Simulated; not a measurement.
**Hg4Pt: biaxial strain in the a-b plane**

The task here is to estimate one member of a computed series from the others.

Method: DFT PBE, scalar-relativistic, plane waves, PAW.

3 further runs of the same task are left out: 3 set aside as unsound or not needed.

## The starting structure

Symmetry: Im-3m, No. 229, cubic system. Conventional cell: a = 6.368 Å, b = 6.368 Å, c = 6.368 Å, α = 90.00°, β = 90.00°, γ = 90.00°. Around Hg (site symmetry -3m) lie 2 Pt at 2.76 Å. Around Pt (site symmetry m-3m) lie 8 Hg at 2.76 Å.

Structure file:

```
Hg Pt
1.0
     6.36774    0.00000    0.00000
     0.00000    6.36774    0.00000
     0.00000    0.00000    6.36774
Hg Pt
8 2
Direct
  0.25000 0.25000 0.25000
  0.75000 0.25000 0.25000
  0.25000 0.25000 0.75000
  0.25000 0.75000 0.25000
  0.75000 0.75000 0.75000
  0.25000 0.75000 0.75000
  0.75000 0.75000 0.25000
  0.75000 0.25000 0.75000
  0.00000 0.00000 0.00000
  0.50000 0.50000 0.50000
```

Set-up of the first run:

Input file input.yaml:

```yaml
crystal:
  lattice:
    - [6.367739504, 0.0, 0.0]
    - [0.0, 6.367739504, 0.0]
    - [0.0, 0.0, 6.367739504]
  atoms:
    - { symbol: Hg, position: [0.25, 0.25, 0.25] }
    - { symbol: Hg, position: [0.75, 0.25, 0.25] }
    - { symbol: Hg, position: [0.25, 0.25, 0.75] }
    - { symbol: Hg, position: [0.25, 0.75, 0.25] }
    - { symbol: Hg, position: [0.75, 0.75, 0.75] }
    - { symbol: Hg, position: [0.25, 0.75, 0.75] }
    - { symbol: Hg, position: [0.75, 0.75, 0.25] }
    - { symbol: Hg, position: [0.75, 0.25, 0.75] }
    - { symbol: Pt, position: [0.0, 0.0, 0.0] }
    - { symbol: Pt, position: [0.5, 0.5, 0.5] }
basis:
  ecutwfc: 420
kpoints:
  mp_grid: { grid: [6, 6, 6] }
hamiltonian:
  xc: pbe
scf:
  occupations: { method: gaussian, width: 0.1 }
output:
  forces: true
  stress: true
  eigenvalues: true
```

Among the steps run: Zero strain; At -1.0 %; The cell strained by +1.0 %; The cell strained by -2.0 %; Strain +2.0 %; The cell strained by -3.0 %; The cell strained by +3.0 %.

One table of the session follows, with a row left open; its other results are not shown here.

Lengths are those of the vectors of the cell that was run; stresses in GPa:

```
strain (%)  ΔE (meV/atom)  a (Å)  b (Å)  c (Å)
      -3.0           11.0  6.177  6.177  6.608
      -2.0            4.6  6.240  6.240  6.523
      -1.0            1.0  6.304  6.304  6.439
      +0.0            0.0  6.368  6.368  6.368
      +1.0              ?      ?      ?      ?
      +2.0            5.0  6.495  6.495  6.219
      +3.0           11.1  6.559  6.559  6.161
```

Estimate the missing values for strain (%) = +1.0.

Worked estimate for «ΔE (meV/atom)». A straight line through the neighbours (0.0, 0.0) and (2.0, 5.0) gives 0.0 + (5.0 − 0.0) × (1.0 − 0.0) / (2.0 − 0.0) = 2.5; a parabola fitted to 4 rows on both sides gives 1.3.

As computed: ΔE (meV/atom): 1.3; a (Å): 6.431; b (Å): 6.431; c (Å): 6.285. In «ΔE (meV/atom)» the line misses by +1.2 and the parabola by 0.0.

ΔE is over the unstrained cell. Stress in GPa, positive in compression, on the Cartesian axes of the input. 

Wall-clock times: PBE single point (10 atoms), 16 s; PBE cell relaxation (7 runs, 5 to 10 atoms), 20 s to 3 min each. They ran on one thread of Arm Neoverse V2 (where recorded). This isn't a like-for-like benchmark. Some hosts were shared, so the times are rough. The program was a development build.
